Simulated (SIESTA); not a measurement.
The system is MgSe.

```
Se Mg
1.0
    -0.03736    2.75912    2.72127
     2.75152   -0.07780    2.76170
     2.62558    2.67361    0.04815
Se Mg
1 1
Direct
  0.50000 0.50000 0.50000
  0.00000 0.00000 0.00000
```

The cell isn't the ideal one: cell strained at random at fixed volume.

- Program: SIESTA 5.4.2
- Task: relaxation of cell and atoms
- Functional: SOGGA
- Potentials or basis: SPMS 1.0 NC or PseudoDojo by element (PBE files)
- Basis: TZP (energy shift 0.02 Ry)
- Grid cutoff: 800 Ry
- Energy shift: 0.02 Ry
- k mesh: 8 × 8 × 8
- Occupations: fermi-dirac, width 0.05 eV
- Spin: no spin polarisation

At the start: pressure -3.8 GPa; volume 20.25 Å³/atom.

Task: Where does the relaxation end?

Result: Over 8 steps the energy falls by 35.6 meV/atom and the volume is 19.17 Å³/atom (-5.3 %); space group Fm-3m (No. 225, to 0.05 Å).

The path:
```
step  energy change (eV)  largest force (eV/Å)  pressure (GPa)  volume (Å³)
   1              0.0000                0.0000           -3.78        40.49
   2             -0.0425                0.0000           -2.00        39.34
   3             -0.0631                0.0000            2.31        37.56
   4             -0.0638                0.0000            0.58        38.17
   5             -0.0667                0.0000           -0.55        38.58
   6             -0.0711                0.0000           -0.15        38.40
   7             -0.0645                0.0000            1.83        37.71
   8             -0.0712                0.0000           -0.01        38.35
```

Final structure:
```
CELL_PARAMETERS angstrom
0.00015 2.67617 2.67740
2.67679 0.00110 2.67646
2.67765 2.67617 0.00019
ATOMIC_POSITIONS crystal
Se 0.50000 0.50000 0.50000
Mg 0.00000 0.00000 0.00000
```

Caveat: semicore shells carry a single zeta, which can move pressures by several GPa and volumes by a few percent; the potentials were made for another functional, which shifts forces and pressure; the basis of atomic orbitals isn't converged, which shifts pressures, moduli and gaps.

Timing: the SOGGA cell relaxation behind this (2 atoms in its input) needed 83 s on one thread of Arm Neoverse V1. Command: `siesta MgSe.fdf > MgSe.out 2>&1`. The host was shared, so the time is rough.
